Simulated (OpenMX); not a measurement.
# NbIr in OpenMX: the effect of dispersion

Crystal: NbIr.

```
Ir Nb
1.0
     2.85035    0.00000    0.00000
     0.00000    2.85035    0.00000
     0.00000    0.00000    3.86100
Ir Nb
1 1
Direct
  0.00000 0.00000 0.00000
  0.50000 0.50000 0.50000
```

Alike in all runs:

```yaml
Program: OpenMX 3.8.5
Task: single point
Functional: PBE
Potentials_or_basis: OpenMX 2013 PBE set, Ir7.0-s3p2d2f1, Nb7.0-s3p2d2, grid cutoff 400 Ry
k_mesh: 7 × 7 × 5
Occupations: fermi-dirac, width 0.05 eV
Spin: no spin polarisation
```

```tsv
dispersion	pressure (GPa)
none	?
D3	2.8
D3(BJ)	3.0
D4	4.4
```

Problem. What does the run with dispersion none give?

Solution. Pressure 11.0 GPa.

Caveats: the basis of atomic orbitals isn't converged, which shifts pressures, moduli and gaps; pairwise dispersion overbinds metals, which lowers pressure and volume (some runs).

Timing: 4 timed runs behind this (inputs of 2 atoms) took 4 to 4.3 min of wall time each, on one thread of Intel Xeon 6975P-C (Granite Rapids). The hosts were shared, so the times are rough.
